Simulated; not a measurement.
# Sc5Si3: the cost of one run

Computed with an electronic-structure code (DFT PBE, scalar-relativistic, plane waves, PAW, unless a step's input says otherwise).

## (1) Starting point

Symmetry: P6_3/mcm, No. 193, hexagonal system. The conventional cell has a = 7.895 Å, b = 7.895 Å, c = 5.845 Å, α = 90.00°, β = 90.00°, γ = 120.00°. Around Sc (site symmetry m2m) lie 3 Si at 2.72 to 2.87 Å. Sc (site symmetry 32) has 6 Si at 2.83 Å and 2 Sc at 2.92 Å as nearest neighbours. Si (site symmetry m2m) has 7 Sc at 2.72 to 2.87 Å as nearest neighbours.

As a file:

```
CELL_PARAMETERS angstrom
7.89502 0.00000 0.00000
-3.94751 6.83728 0.00000
0.00000 0.00000 5.84513
ATOMIC_POSITIONS crystal
Sc 0.00000 0.75845 0.75000
Sc 0.00000 0.24155 0.25000
Sc 0.75845 0.75845 0.25000
Sc 0.75845 0.00000 0.75000
Sc 0.24155 0.24155 0.75000
Sc 0.24155 0.00000 0.25000
Sc 0.33333 0.66667 0.50000
Sc 0.66667 0.33333 0.00000
Sc 0.66667 0.33333 0.50000
Sc 0.33333 0.66667 0.00000
Si 0.39468 0.00000 0.75000
Si 0.39468 0.39468 0.25000
Si 0.00000 0.60532 0.25000
Si 0.00000 0.39468 0.75000
Si 0.60532 0.60532 0.75000
Si 0.60532 0.00000 0.25000
```

(A quick probe on a coarse mesh, which set the mesh and smearing, is not shown.)

## (3) Full relaxation

input.yaml

```yaml
crystal:
  lattice:
    - [7.8950166239, 0.0, 0.0]
    - [-3.9475083119, 6.8372849596, 0.0]
    - [0.0, 0.0, 5.84513224]
  atoms:
    - { symbol: Sc, position: [0.0, 0.75845423, 0.75] }
    - { symbol: Sc, position: [0.0, 0.24154577, 0.25] }
    - { symbol: Sc, position: [0.75845423, 0.75845423, 0.25] }
    - { symbol: Sc, position: [0.75845423, 0.0, 0.75] }
    - { symbol: Sc, position: [0.24154577, 0.24154577, 0.75] }
    - { symbol: Sc, position: [0.24154577, 0.0, 0.25] }
    - { symbol: Sc, position: [0.33333333, 0.66666667, 0.5] }
    - { symbol: Sc, position: [0.66666667, 0.33333333, 0.0] }
    - { symbol: Sc, position: [0.66666667, 0.33333333, 0.5] }
    - { symbol: Sc, position: [0.33333333, 0.66666667, 0.0] }
    - { symbol: Si, position: [0.39468113, 0.0, 0.75] }
    - { symbol: Si, position: [0.39468113, 0.39468113, 0.25] }
    - { symbol: Si, position: [0.0, 0.60531887, 0.25] }
    - { symbol: Si, position: [0.0, 0.39468113, 0.75] }
    - { symbol: Si, position: [0.60531887, 0.60531887, 0.75] }
    - { symbol: Si, position: [0.60531887, 0.0, 0.25] }
basis:
  ecutwfc: 420
kpoints:
  mp_grid: { grid: [6, 6, 6] }
hamiltonian:
  xc: pbe
scf:
  occupations: { method: gaussian, width: 0.1 }
output:
  forces: true
  stress: true
  eigenvalues: true
relax:
  adjacent_minimum: "off"
  f_tol: 0.01
  max_steps: 80
  cell: { stress_tol: 0.05 }
```

Started as:

```
$ dft run input.yaml --threads 1 --pin off --max-ram 2560MiB --backend cpu --events-out ev --progress --plain --runs-dir out
```

Q: Estimate wall time and peak memory on 1 thread of Arm Neoverse V1, shared host.

About 4.7 min, with a peak of 0.89 GiB.
